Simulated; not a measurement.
## BaSrO2: Ni on a Sr site

The calculation used an electronic-structure code, DFT PBE, scalar-relativistic, plane waves, PAW. (420 eV cutoff, 2×2×2 k-mesh, shifted by half a step, Gaussian smearing of 0.01 eV, collinear spin)

Host crystal, relaxed:

```xyz
4
Lattice="3.8225 0.0000 0.0000 0.0000 3.8225 0.0000 0.0000 0.0000 5.3987" Properties=species:S:1:pos:R:3 pbc="T T T"
Ba    1.9112    1.9112    2.6993
Sr    0.0000    0.0000    0.0000
O     1.9112    1.9112    0.0000
O     0.0000    0.0000    2.6993
```

Supercell of 32 atoms, rows in host cell vectors: -2 0 1; 2 0 1; 0 2 -1. Atoms relax at the host's cell, keeping the symmetry that the supercell leaves at the site. The cell is small, so energies carry finite-size errors of tenths of an eV. The host's Kohn–Sham gap is 2.29 eV. Atoms are taken from and returned to the elements' standard states.

Spin-orbit coupling is left out, which matters for the bands and energies of heavy elements.

Defect: Ni on a Sr site at (0.000, 0.000, 0.000) of the host cell.

Problem. What is the formation energy of the neutral defect?

Solution. 5.57 eV.

Problem. Does the neutral defect carry a moment, and how do its surroundings relax?

Solution. It changes the cell's moment by 2.00 μB. The nearest neighbours before are 6 O at 2.70 Å; after relaxation the atoms near the site are 2 O at 1.79 Å, 4 O at 3.04 Å; the largest move is 0.91 Å.

Timing: 6 of the runs behind this took 2.9 s to 6.1 min of wall time each (median 13 s), on 1 to 4 threads (processor not recorded). Of these: PBE single point, 8.9 s on 4 threads; PBE relaxation, 6.1 min on 4 threads. The times give a sense of scale, and aren't a controlled comparison. The program was a development build.
